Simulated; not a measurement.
Two states of KCrF3

```xyz
10
Lattice="-3.1140 2.9240 4.3060 3.1140 -2.9240 4.3060 2.7373 2.9240 -4.3060" Properties=species:S:1:pos:R:3 pbc="T T T"
F     1.3223    1.1813    0.0000
F     1.4149    1.7427    4.3060
F    -0.1884    2.9240    1.9851
F     2.9256    0.0000    2.3209
F     1.3554    4.2105    0.0000
F     1.3819   -1.2865    4.3060
Cr    2.9256    0.0000    0.0000
K     0.0000    0.0000    2.1668
K     0.0000    0.0000    6.4452
Cr   -0.1884    2.9240    0.0000
```

Level: PBE, with U_eff = 5.23 eV on Cr d (all-electron-ortho-atomic projectors); 420 eV; 5×5×5 Γ-centred mesh; fermi-dirac occupations (width 0.1 eV); the program, fixed geometry.

State A: Cr7 up, Cr10 down (collinear spin). State B: Cr7 down, Cr10 down (collinear spin).

**Question.** Compare the two self-consistent states.

**Answer.** State B is lower by 3.4 meV an atom at zero smearing.

| state | free energy (meV/atom) | largest moment in a small sphere (μB) | net moment (μB/cell) | gap on mesh (eV) | pressure (GPa) | largest force (eV/Å) |
| --- | --- | --- | --- | --- | --- | --- |
| A | 3.4 | 3.11 | 0.00 | 3.64 | 4.1 | 0.22 |
| B | 0.0 | 3.12 | 8.00 | 3.02 | 4.1 | 0.23 |

Origin: a database entry at a rescaled volume. Caveats: an odd or shifted mesh can miss the band edges, so this level's true gap may be smaller.

Cost: two timed runs behind this (inputs of 10 atoms) took 2.1 min of wall time each, on 2 threads (processor not recorded). The program was a development build.
